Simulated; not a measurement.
The calculation used DFT PBE, scalar-relativistic, plane waves, PAW. All cells share a 420 eV cutoff and Γ-centred k meshes spaced at most about 0.3 Å⁻¹ (about 0.25 or finer for metals, 2π included). No spin polarisation.

Temperature and zero-point effects are left out.

**Question.** Order these relaxed structures of Si2W by energy, lowest first, with the energy over the lowest of them.
A.

```
CELL_PARAMETERS angstrom
0.00000 3.41455 3.41455
3.41455 0.00000 3.41455
3.41455 3.41455 0.00000
ATOMIC_POSITIONS crystal
Si 0.62500 0.62500 0.62500
Si 0.12500 0.62500 0.62500
Si 0.62500 0.62500 0.12500
Si 0.62500 0.12500 0.62500
W 0.00000 0.00000 0.00000
W 0.25000 0.25000 0.25000
```

B.

```
CELL_PARAMETERS angstrom
4.61400 0.00000 0.00000
-2.30700 3.99584 0.00000
0.00000 0.00000 6.64635
ATOMIC_POSITIONS crystal
Si 0.83634 0.67268 0.50000
Si 0.16366 0.83634 0.83333
Si 0.67268 0.83634 0.16667
Si 0.16366 0.32732 0.50000
Si 0.83634 0.16366 0.83333
Si 0.32732 0.16366 0.16667
W 0.00000 0.50000 0.16667
W 0.50000 0.50000 0.83333
W 0.50000 0.00000 0.50000
```

**Answer.** B (0 meV/atom), A (792 meV/atom). Forms: B P6_222; A cubic Laves (C15) type, Fd-3m. Counting Si atoms around W (those within 1.25 times the shortest such distance or 1.15 times the sum of covalent radii): B has W 10; A has W 12. A holds Si–Si bonds in all directions (shortest 2.41 Å); in B the shortest Si–Si distance is 2.57 Å, near bonding range too. Origin: A, invented; B, reached from a Materials Project cell, among other starts. Shaken at random and relaxed again, B came back. The lowest form computed isn't among them: it has space group I4/mmm (No. 139), 13.7 Å³/atom, is reached from a cell as deposited in COD and lies 68 meV/atom below the best shown.

Spin–orbit coupling, which can matter for W, is left out. Cells without such a test can be saddle points. Some structure types and database cells were kept out of the candidates from the start, so a known form may be missing.
